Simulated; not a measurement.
Input, command and steps of a relaxation.

```yaml
crystal:
  lattice:
    - [6.1598115298, 0.0, 0.0]
    - [-3.0799057649, 5.3345532673, 0.0]
    - [0.0, 0.0, 10.8777342121]
  atoms:
    - { symbol: Rb, position: [0.0, 0.0, 0.25] }
    - { symbol: Rb, position: [0.0, 0.0, 0.75] }
    - { symbol: Rb, position: [0.3333333333, 0.6666666667, 0.5820864767] }
    - { symbol: Rb, position: [0.6666666667, 0.3333333333, 0.0820864767] }
    - { symbol: Rb, position: [0.6666666667, 0.3333333333, 0.4179135233] }
    - { symbol: Rb, position: [0.3333333333, 0.6666666667, 0.9179135233] }
    - { symbol: Sb, position: [0.3333333333, 0.6666666667, 0.25] }
    - { symbol: Sb, position: [0.6666666667, 0.3333333333, 0.75] }
basis:
  ecutwfc: 420
kpoints:
  mp_grid: { grid: [6, 6, 4] }
hamiltonian:
  xc: pbe
scf:
  occupations: { method: gaussian, width: 0.01 }
output:
  forces: true
  stress: true
  eigenvalues: true
relax:
  adjacent_minimum: "off"
  f_tol: 0.01
  max_steps: 30
  cell: { stress_tol: 0.1, fix: [volume] }
```

```bash
dft run input.yaml --threads 2 --pin off --max-ram 5120MiB --backend cpu --events-out ev --progress --plain --runs-dir out
```

These are results of DFT PBE, scalar-relativistic, plane waves, PAW, not measurements.

The volume is held at 0.88 times that of the relaxed cell.

Of 4 frames 3 are shown, positions in Å and forces in eV/Å; the SCF threshold varies from step to step. Steps run on the plane waves of an earlier cell, with a Pulay correction in the pressure. The basis is chosen afresh for the last frame, the zero of the energies, and at times for earlier ones too; energy and pressure step there, also at an unchanged geometry.

```xyz
8
Lattice="6.1598 0.0000 0.0000 -3.0799 5.3346 0.0000 0.0000 0.0000 10.8777" Properties=species:S:1:pos:R:3:forces:R:3 pbc="T T T" step=1 free_energy_over_end_meV_per_atom=0.06 pressure_GPa=1.69
Rb    0.0000    0.0000    2.7194    0.0000    0.0000    0.0000
Rb    0.0000    0.0000    8.1583    0.0000    0.0000    0.0000
Rb    0.0000    3.5564    6.3318    0.0000    0.0000    0.0246
Rb    3.0799    1.7782    0.8929    0.0000    0.0000    0.0246
Rb    3.0799    1.7782    4.5460    0.0000    0.0000   -0.0246
Rb    0.0000    3.5564    9.9848    0.0000    0.0000   -0.0246
Sb    0.0000    3.5564    2.7194    0.0000    0.0000    0.0000
Sb    3.0799    1.7782    8.1583    0.0000    0.0000    0.0000
8
Lattice="6.1616 0.0000 0.0000 -3.0808 5.3361 0.0000 0.0000 0.0000 10.8716" Properties=species:S:1:pos:R:3:forces:R:3 pbc="T T T" step=2 free_energy_over_end_meV_per_atom=0.01 pressure_GPa=1.68
Rb    0.0000    0.0000    2.7179    0.0000    0.0000    0.0000
Rb    0.0000    0.0000    8.1537    0.0000    0.0000    0.0000
Rb    0.0000    3.5574    6.3331    0.0000    0.0000    0.0108
Rb    3.0808    1.7787    0.8973    0.0000    0.0000    0.0108
Rb    3.0808    1.7787    4.5385    0.0000    0.0000   -0.0108
Rb    0.0000    3.5574    9.9743    0.0000    0.0000   -0.0108
Sb    0.0000    3.5574    2.7179    0.0000    0.0000    0.0000
Sb    3.0808    1.7787    8.1537    0.0000    0.0000    0.0000
8
Lattice="6.1635 0.0000 0.0000 -3.0817 5.3377 0.0000 0.0000 0.0000 10.8647" Properties=species:S:1:pos:R:3:forces:R:3 pbc="T T T" step=4 free_energy_over_end_meV_per_atom=0.00 pressure_GPa=1.68
Rb    0.0000    0.0000    2.7162    0.0000    0.0000    0.0000
Rb    0.0000    0.0000    8.1485    0.0000    0.0000    0.0000
Rb    0.0000    3.5585    6.3331    0.0000    0.0000   -0.0004
Rb    3.0817    1.7792    0.9007    0.0000    0.0000   -0.0004
Rb    3.0817    1.7792    4.5316    0.0000    0.0000    0.0004
Rb    0.0000    3.5585    9.9640    0.0000    0.0000    0.0004
Sb    0.0000    3.5585    2.7162    0.0000    0.0000    0.0000
Sb    3.0817    1.7792    8.1485    0.0000    0.0000    0.0000
```

It took 48 s on 2 threads of Arm Neoverse V1, with other jobs on the host, peak memory 0.76 GiB.